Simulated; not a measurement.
**CaGaSiH: squeezing one contact**

The task here is to estimate one member of a computed series from the others.

Program: an electronic-structure code. Level of theory: DFT PBE, with the methods named in each step. These are calculated values, not measurements.

### The starting structure

The structure is trigonal, space group P3m1 (No. 156). Conventional cell: a = 4.091 Å, b = 4.091 Å, c = 4.763 Å, α = 90.00°, β = 90.00°, γ = 120.00°. Ca (site symmetry 3m) has 3 H at 2.39 Å as nearest neighbours. Ga (site symmetry 3m) has 1 H at 1.75 Å and 3 Si at 2.43 Å as nearest neighbours. Si (site symmetry 3m) is surrounded by 3 Ga at 2.43 Å. Around H (site symmetry 3m) lie 1 Ga at 1.75 Å and 3 Ca at 2.39 Å.

Structure file:

```cif
data_structure
_symmetry_space_group_name_H-M 'P 1'
_symmetry_Int_Tables_number 1
_cell_length_a 4.0911
_cell_length_b 4.0911
_cell_length_c 4.7628
_cell_angle_alpha 90.000
_cell_angle_beta 90.000
_cell_angle_gamma 120.000
_cell_volume 69.04
loop_
_atom_site_label
_atom_site_type_symbol
_atom_site_fract_x
_atom_site_fract_y
_atom_site_fract_z
_atom_site_occupancy
Ca1 Ca 0.33333 0.66667 0.00000 1
Ga1 Ga 0.00000 0.00000 0.55680 1
Si1 Si 0.66667 0.33333 0.43370 1
H1 H 0.00000 0.00000 0.92500 1
```

Atoms are numbered in the order of the input: Ca1, Ga2, Si3, H4.

Set-up of the first run:

Contents of input.yaml:

```yaml
crystal:
  lattice:
    - [4.0911, 0.0, 0.0]
    - [-2.04555, 3.5429965294, 0.0]
    - [0.0, 0.0, 4.7628]
  atoms:
    - { symbol: Ca, position: [0.3333333333, 0.6666666667, 0.0] }
    - { symbol: Ga, position: [0.0, 0.0, 0.5568] }
    - { symbol: Si, position: [0.6666666667, 0.3333333333, 0.4337] }
    - { symbol: H, position: [0.0, 0.0, 0.925] }
kpoints:
  mp_grid: { grid: [6, 6, 4] }
scf:
  occupations: { method: fermi_dirac, width: 0.03 }
hamiltonian:
  xc: pbe
  pseudopotentials: { kind: all_electron, lapw: { basis_error: 0.001 } }
output:
  forces: true
  stress: true
  eigenvalues: true
  populations: true
```

On the command line:

```sh
$ dft run input.yaml --threads 1 --pin off --max-ram 3072MiB --backend cpu --events-out ev --progress --plain --runs-dir out
```

Among the steps run: The bond as given, LAPW; Shortest bond scaled by 1, norm-conserving; Shortest bond scaled by 1.12, LAPW; Shortest bond scaled by 0.75, LAPW; Shortest bond scaled by 0.75, crystal datasets; Shortest bond scaled by 0.7, LAPW; Shortest bond scaled by 0.62, LAPW; Shortest bond scaled by 0.62, norm-conserving.

One table of the session follows, with a row left open; its other results are not shown here.

| method | length (Å) | F from the given length (eV/cell) | force along the bond (eV/Å) | pressure (GPa) | gap on the k mesh (eV) | largest force (eV/Å) |
| --- | --- | --- | --- | --- | --- | --- |
| LAPW | 1.087 | ? | ? | ? | ? | ? |
| LAPW | 1.228 | 1.848 | 10.920 | 8.87 | 0.43 | 11.315 |
| LAPW | 1.315 | 1.071 | 7.055 | 5.94 | 0.43 | 7.367 |
| LAPW | 1.754 | 0.000 | 0.032 | 0.08 | 0.26 | 0.035 |
| LAPW | 1.964 | 0.063 | -0.491 | -0.29 | none | 0.564 |
| PAW | 1.087 | 4.042 | 21.218 | 15.99 | 0.44 | 21.749 |
| PAW | 1.228 | 1.856 | 10.959 | 8.91 | 0.43 | 11.353 |
| PAW | 1.315 | 1.076 | 7.079 | 5.97 | 0.42 | 7.391 |
| PAW | 1.754 | 0.000 | 0.033 | 0.10 | 0.26 | 0.036 |
| PAW | 1.964 | 0.062 | -0.489 | -0.28 | none | 0.563 |
| PAW (cutoff 800 eV) | 1.087 | – | 21.137 | 15.92 | 0.44 | 21.669 |
| crystal datasets | 1.315 | – | 7.055 | 5.94 | 0.43 | 7.367 |
| norm-conserving | 1.087 | 4.027 | 20.931 | 15.76 | 0.44 | 21.458 |
| norm-conserving | 1.754 | 0.000 | 0.040 | 0.11 | 0.26 | 0.045 |

Q: Estimate the row for LAPW, 1.087 from the others.

As computed: F from the given length (eV/cell): 4.021; force along the bond (eV/Å): 21.045; pressure (GPa): 15.84; gap on the k mesh (eV): 0.45; largest force (eV/Å): 21.578.

Caveats from the session: Rows by PAW come from runs of the same series that aren't printed here. Warnings in the runs' records: crystal datasets made.

Timing: 14 timed runs behind this (inputs of 4 atoms) took 4.1 s to 2 min of wall time each (median 9 s), on one thread of Intel Xeon Platinum 8488C (Sapphire Rapids). The hosts were shared with other jobs. The program was a development build.
